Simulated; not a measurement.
# AgSbSe2: what symmetry allows forces and stress to be

```xyz
4
Lattice="2.0661 1.1928 6.7735 -2.0661 1.1928 6.7735 0.0000 -2.3857 6.7735" Properties=species:S:1:pos:R:3 pbc="T T T"
Ag    0.0000    0.0000    0.0000
Sb    0.0000    0.0000   10.1602
Se    0.0000    0.0000   15.3512
Se    0.0000    0.0000    4.9691
```

These are results of an electronic-structure code, DFT PBE, scalar-relativistic, plane waves, PAW, not measurements.

Plane waves to 420 eV, a k mesh through Γ of 12×12×12 on the computed 4-atom cell and Gaussian smearing (0.10 eV); no spin polarisation.

This distorted cell has space group R-3m, with 12 operations.

Without a calculation: in which directions can each atom feel a force?

A force must be left unchanged by every operation that keeps its atom in place, so it lies in the space that those operations leave fixed. Atoms that the group maps onto each other feel forces of one size.
```
atom site symmetry operations at the site equivalent to atom allowed force (Cartesian)
 Ag1            -3m                      12                   1                       none
 Sb2            -3m                      12                   2                       none
 Se3             3m                       6                   3   along (0.00, 0.00, 1.00)
 Se4             3m                       6                   3   along (0.00, 0.00, 1.00)
```

That leaves 1 independent force component of 12. A relaxation in this cell that keeps the symmetry moves the atoms in these directions alone.

And the stress tensor?

It must be invariant under the point group, which leaves 2 independent components: yz, xz, xy vanish; xx = yy.

Do the computed values obey this?

Yes. Forces (eV/Å):
```
Ag1  0.000  0.000  0.000
Sb2  0.000  0.000  0.000
Se3  0.000  0.000 -0.787
Se4  0.000  0.000  0.787
```

Stress (GPa, compression positive, xx yy zz yz xz xy): 0.02 0.02 0.05 0.00 0.00 0.00. The program imposes the same operations on density, forces and stress, so this confirms the analysis and is no independent test of the calculation.

Cost: the PBE single point behind this (4 atoms in its input) took 82 s on one thread (processor not recorded). The program was a development build.
